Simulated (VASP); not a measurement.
# MgZnO2 (R-3m) in VASP: settings compared

One crystal, MgZnO2, is run at these levels: PBE, LDA; tasks: single point, relaxation of cell and atoms.

Everything below comes from runs of VASP 6.6.1. Logs are shortened: lines on timing, memory, paths and dates and some standing lists are left out, and cuts for length are marked.

## Step 1: The crystal as given

It takes space group R-3m (No. 166, trigonal). The conventional cell has a = 3.042 Å, b = 3.042 Å, c = 14.805 Å, α = 90.00°, β = 90.00°, γ = 120.00°. Around Mg (site symmetry -3m) lie 6 O at 2.12 Å. Zn (site symmetry -3m) is surrounded by 6 O at 2.17 Å. O (site symmetry 3m) has 3 Mg at 2.12 Å and 3 Zn at 2.17 Å as nearest neighbours.

The cell comes from a database or a generator and needn't be the stable form of this composition.

## Step 2: Single point, PBE

File INCAR:

```
ALGO = Normal
EDIFF = 1E-6
ENCUT = 520
GGA = PE
ISIF = 2
ISMEAR = -1
LASPH = True
LCHARG = True
LELF = True
LREAL = False
LVHAR = True
LWAVE = False
NBANDS = 21
NELM = 100
PREC = Accurate
SIGMA = 0.02
```

File KPOINTS:

```
k-points
0
Gamma
  8 8 8
```

File POSCAR:

```
MgZnO2
1.0
    1.5208365221      0.8780553754      4.9349905667
   -1.5208365221      0.8780553754      4.9349905667
    0.0000000000     -1.7561107508      4.9349905667
Mg Zn O
1 1 2
Direct
    0.0000000000      0.0000000000      0.0000000000
    0.5000000000      0.5000000000      0.5000000000
    0.2525683911      0.2525683911      0.2525683911
    0.7474316089      0.7474316089      0.7474316089
```

Potentials or basis: VASP PAW PBE potentials, release 64 (Mg, Zn, O).

The run is started by

```console
> cat potpaw_PBE.64/Mg/POTCAR potpaw_PBE.64/Zn/POTCAR potpaw_PBE.64/O/POTCAR > POTCAR
> mpirun -np 1 vasp_std > vasp.out
```

OUTCAR:

```text
EDIFF = 1E-6
   ENCUT = 520
   GGA = PE
   ISIF = 2
   ISMEAR = -1
   LASPH = True
   LREAL = False
   NELM = 100
   PREC = Accurate

 ion  position               nearest neighbor table
   1  0.000  0.000  0.000-   4 2.12   3 2.12   4 2.12   4 2.12   3 2.12   3 2.12   2 3.03   2 3.03
                             2 3.03   2 3.03   2 3.03   2 3.03
   2  0.500  0.500  0.500-   3 2.17   4 2.17   3 2.17   3 2.17   4 2.17   4 2.17   1 3.03   1 3.03
                             1 3.03   1 3.03   1 3.03   1 3.03
   3  0.253  0.253  0.253-   1 2.12   1 2.12   1 2.12   2 2.17   2 2.17   2 2.17
   4  0.747  0.747  0.747-   1 2.12   1 2.12   1 2.12   2 2.17   2 2.17   2 2.17

  LATTYP: Found a trigonal (rhomboedric) cell.
 ALAT       =     5.2381348649
 COS(alpha) =     0.8314061569

  Lattice vectors:

 A1 = (   1.5208365221,   0.8780553754,   4.9349905667)
 A2 = (  -1.5208365221,   0.8780553754,   4.9349905667)
 A3 = (   0.0000000000,  -1.7561107508,   4.9349905667)

Analysis of symmetry for initial positions (statically):
=====================================================================
 Subroutine PRICEL returns:
 Original cell was already a primitive cell.

 Routine SETGRP: Setting up the symmetry group for a
 trigonal (rhombohedral) supercell.

 Subroutine GETGRP returns: Found 12 space group operations
 (whereof 12 operations were pure point group operations)
 out of a pool of 12 trial point group operations.

The static configuration has the point symmetry D_3d.

Analysis of symmetry for dynamics (positions and initial velocities):
=====================================================================
 Subroutine PRICEL returns:
 Original cell was already a primitive cell.

 Routine SETGRP: Setting up the symmetry group for a
 trigonal (rhombohedral) supercell.

 Subroutine GETGRP returns: Found 12 space group operations
 (whereof 12 operations were pure point group operations)
 out of a pool of 12 trial point group operations.

The dynamic configuration has the point symmetry D_3d.

 Subroutine INISYM returns: Found 12 space group operations
 (whereof 12 operations are pure point group operations),
 and found     1 'primitive' translations

----------------------------------------------------------------------------------------

                                     Primitive cell

  volume of cell :      39.5405

  direct lattice vectors                    reciprocal lattice vectors
     1.520836522  0.878055375  4.934990567     0.328766434  0.189813389  0.067544878
    -1.520836522  0.878055375  4.934990567    -0.328766434  0.189813389  0.067544878
     0.000000000 -1.756110751  4.934990567     0.000000000 -0.379626778  0.067544878

  length of vectors
     5.238134865  5.238134865  5.238134865     0.385588902  0.385588902  0.385588902

  position of ions in fractional coordinates (direct lattice)
     0.000000000  0.000000000  0.000000000
     0.500000000  0.500000000  0.500000000
     0.252568391  0.252568391  0.252568391
     0.747431609  0.747431609  0.747431609

  ion indices of the primitive-cell ions
   primitive index   ion index
                 1           1
                 2           2
                 3           3
                 4           4

----------------------------------------------------------------------------------------

 KPOINTS: k-points

Automatic generation of k-mesh.
 Grid dimensions read from file:
 generate k-points for:    8    8    8

 Generating k-lattice:

  Cartesian coordinates                     Fractional coordinates (reciprocal lattice)
     0.041095804  0.023726674  0.008443110     0.125000000 -0.000000000  0.000000000
    -0.041095804  0.023726674  0.008443110    -0.000000000  0.125000000  0.000000000
     0.000000000 -0.047453347  0.008443110     0.000000000  0.000000000  0.125000000

  Length of vectors
     0.048198613  0.048198613  0.048198613

  Shift w.r.t. Gamma in fractional coordinates (k-lattice)
     0.000000000  0.000000000  0.000000000

 Subroutine IBZKPT returns following result:
 ===========================================

 Found     65 irreducible k-points:

 Following reciprocal coordinates:
            Coordinates               Weight
  0.000000  0.000000  0.000000      1.000000
  0.125000  0.000000  0.000000      6.000000
  0.250000  0.000000  0.000000      6.000000
  0.375000  0.000000  0.000000      6.000000
  0.500000  0.000000  0.000000      3.000000
  0.125000  0.125000  0.000000      6.000000
[... 16 lines left out ...]
  0.250000  0.125000  0.125000      6.000000
  0.375000  0.125000  0.125000      6.000000
 [... further k-points ...]
   k-points           NKPTS =     65   k-points in BZ     NKDIM =     65   number of bands    NBANDS=     21
   number of dos      NEDOS =    301   number of ions     NIONS =      4
   total plane-waves  NPLWV =  64000
   dimension x,y,z NGX =    40 NGY =   40 NGZ =   40
   dimension x,y,z NGXF=    80 NGYF=   80 NGZF=   80
   ions per type =               1   1   2
   NGX,Y,Z   is equivalent  to a cutoff of  12.70, 12.70, 12.70 a.u.
   NGXF,Y,Z  is equivalent  to a cutoff of  25.39, 25.39, 25.39 a.u.
 SYSTEM =  unknown system
   PREC   = accura    normal or accurate (medium, high low for compatibility)
   ISTART =      0    job   : 0-new  1-cont  2-samecut
   ICHARG =      2    charge: 1-file 2-atom 10-const
   ISPIN  =      1    spin polarized calculation?
   LNONCOLLINEAR =      F non collinear calculations
   LSORBIT =      F    spin-orbit coupling
   LASPH  =      T    aspherical Exc in radial PAW
   ENCUT  =  520.0 eV  38.22 Ry    6.18 a.u.   9.74  9.74  9.74*2*pi/ulx,y,z
   NELM   =    100;   NELMIN=  2; NELMDL= -5     # of ELM steps
   EDIFF  = 0.1E-05   stopping-criterion for ELM
   LREAL  =      F    real-space projection
   EDIFFG = 0.1E-04   stopping-criterion for IOM
   NSW    =      0    number of steps for IOM
   IBRION =     -1    ionic relax: 0-MD 1-quasi-New 2-CG
   NFREE  =      0    steps in history (QN), initial steepest desc. (CG)
   ISIF   =      2    stress and relaxation
   ISYM   =      2    0-nonsym 1-usesym 2-fastsym
   POTIM  = 0.5000    time-step for ionic-motion
   TEBEG  =    0.0;   TEEND  =   0.0 temperature during run
   PSTRESS=    0.0 pullay stress
   NELECT =      26.0000    total number of electrons
   NUPDOWN=      -1.0000    fix difference up-down
   EMIN   =  10.00;   EMAX   =-10.00  energy-range for DOS
   EFERMI =   0.00;   METHOD = LEGACY
   ISMEAR =    -1;   SIGMA  =   0.02  broadening in eV -4-tet -1-fermi 0-gaus
   EFERMI_NEDOS =   21; number of points for ismear=-14 and -15
   IALGO  =     38    algorithm
   IMIX   =      4    mixing-type and parameters
     AMIX     =   0.40;   BMIX     =  1.00
     AMIX_MAG =   1.60;   BMIX_MAG =  1.00
  volume/ion in A,a.u.               =       9.89        66.71
  Fermi-wavevector in a.u.,A,eV,Ry     =   1.423591  2.690197 27.573726  2.026612
  Thomas-Fermi vector in A             =   2.544172
   LORBIT       =      0    0 simple, 1 ext, 2 COOP (PROOUT), +10 PAW based schemes
   GGA     = PE    functional components
   LHFCALC =     F    Hartree Fock is set to
   AEXX    =    0.0000 exact exchange contribution
   IVDW    =     0    specifies the selected vdW correction
   LEPSILON=     F    determine dielectric tensor
   LRPA    =     F    only Hartree local field effects (RPA)
 non-spin polarized calculation
  energy-cutoff  :      520.00
  volume of cell :       39.54
 maximum number of plane-waves:      1075
   NGX = 19   NGY = 19   NGZ = 19

 number of electron      26.0000007 magnetization

 Free energy of the ion-electron system (eV)
  ---------------------------------------------------
  ext. energy  EPLUGINS =         0.00000000
  ---------------------------------------------------
  free energy    TOTEN  =       -20.55729971 eV

  energy without entropy =      -20.55729971  energy(sigma->0) =      -20.55729971

 E-fermi :   3.1475     XC(G=0): -11.5305

 val. band max:        2.6710694612   @ k =   0.5000   0.5000   0.5000
 cond. band min:       5.0699358723   @ k =   0.0000   0.0000   0.0000
 fundamental gap:      2.3988664110
 Fermi energy:         3.1474972114

 k-point     1 :       0.0000    0.0000    0.0000
  band No.  band energies     occupation
      1     -15.0357      2.00000
      2     -13.7759      2.00000
      3      -3.3771      2.00000
      4      -2.1080      2.00000
      5      -2.1080      2.00000
      6      -1.5051      2.00000
[... 13 lines left out ...]
     20      19.0004      0.00000
     21      19.0232      0.00000

 k-point     2 :       0.1250    0.0000    0.0000
  band No.  band energies     occupation
      1     -14.8918      2.00000
      2     -13.7380      2.00000
      3      -3.1551      2.00000
      4      -2.1427      2.00000
      5      -2.0598      2.00000
      6      -1.5728      2.00000
[... 13 lines left out ...]
     20      19.0796      0.00000
     21      19.1046      0.00000

 k-point     3 :       0.2500    0.0000    0.0000
  band No.  band energies     occupation
      1     -14.5138      2.00000
      2     -13.6507      2.00000
      3      -2.6862      2.00000
      4      -2.1091      2.00000
      5      -1.9998      2.00000
      6      -1.9139      2.00000
[... 13 lines left out ...]
     20      17.6721      0.00000
     21      19.2805      0.00000
[... 457 lines left out ...]
 k-point    23 :       0.2500    0.1250    0.1250
  band No.  band energies     occupation
      1     -14.8286      2.00000
      2     -13.8224      2.00000
      3      -3.0189      2.00000
      4      -2.1382      2.00000
      5      -2.0526      2.00000
      6      -1.5736      2.00000
[... 13 lines left out ...]
     20      18.9696      0.00000
     21      19.1375      0.00000

 k-point    24 :       0.3750    0.1250    0.1250
  band No.  band energies     occupation
      1     -14.4448      2.00000
      2     -13.7336      2.00000
      3      -2.7197      2.00000
      4      -2.0151      2.00000
      5      -1.9922      2.00000
      6      -1.9507      2.00000
[... 13 lines left out ...]
     20      17.1406      0.00000
     21      19.1603      0.00000

 [... further k-points ...]

------------------------ aborting loop because EDIFF is reached ----------------------------------------

  FORCE on cell =-STRESS in cart. coord.  units (eV):
  Direction    XX          YY          ZZ          XY          YZ          ZX
  --------------------------------------------------------------------------------------
  -------------------------------------------------------------------------------------
  Total        0.0216354      0.0216354      0.0298117      0.0000000      0.0000000      0.0000000
  in kB        0.8766644      0.8766644      1.2079677      0.0000000      0.0000000      0.0000000
  external PRESSURE =       0.9870988 kB  Pullay stress =       0.0000000 kB

 VOLUME and BASIS-vectors are now :
 -----------------------------------------------------------------------------
  energy-cutoff  :      520.00
  volume of cell :       39.54
      direct lattice vectors                 reciprocal lattice vectors
     1.520836522  0.878055375  4.934990567     0.328766434  0.189813389  0.067544878
    -1.520836522  0.878055375  4.934990567    -0.328766434  0.189813389  0.067544878
     0.000000000 -1.756110751  4.934990567     0.000000000 -0.379626778  0.067544878

 POSITION                                       TOTAL-FORCE (eV/Angst)
 -----------------------------------------------------------------------------------
      0.00000      0.00000      0.00000        -0.000000     -0.000000     -0.000000
      0.00000      0.00000      7.40249         0.000000     -0.000000     -0.000000
      0.00000      0.00000      3.73927        -0.000000      0.000000      0.070002
      0.00000      0.00000     11.06570        -0.000000     -0.000000     -0.070002
 -----------------------------------------------------------------------------------
    total drift:                                0.000000      0.000000     -0.000000

  FREE ENERGIE OF THE ION-ELECTRON SYSTEM (eV)
  ---------------------------------------------------
  free  energy   TOTEN  =       -20.5572997055 eV

  energy  without entropy=      -20.5572997055  energy(sigma->0) =      -20.55729971
```

Wall time 53 s (1 thread of Intel Xeon 6975P-C (Granite Rapids), shared host); peak memory 0.27 GiB.

Results:

```yaml
Free_energy: -20.5573 eV
Pressure: 0.1 GPa
Largest_force: 0.070 eV/Å
Band_gap_on_the_k_mesh: 2.40 eV, indirect (least direct gap 2.71 eV)
```

Forces on the atoms (eV/Å):
```
Mg   0.000  0.000  0.000
Zn   0.000  0.000  0.000
O    0.000  0.000  0.070
O    0.000  0.000 -0.070
```

Levels at points of the mesh, in eV from the valence-band top:
| k point | band 10 | band 11 | band 12 | band 13 | band 14 | band 15 | band 16 | band 17 |
| --- | --- | --- | --- | --- | --- | --- | --- | --- |
| (0.00, 0.00, 0.00) | -0.64 | -0.62 | -0.32 | -0.32 | 2.40 | 6.46 | 11.00 | 14.01 |
| (0.50, 0.00, 0.00) | -2.56 | -1.63 | -1.18 | -0.62 | 6.90 | 8.01 | 10.53 | 10.64 |
| (0.50, 0.50, 0.00) | -1.99 | -1.95 | -0.23 | -0.14 | 6.06 | 6.43 | 10.10 | 11.41 |
| (0.50, 0.50, 0.50) | -0.99 | -0.99 | 0.00 | 0.00 | 4.72 | 5.66 | 12.03 | 12.29 |

[end of part 1 of 2]
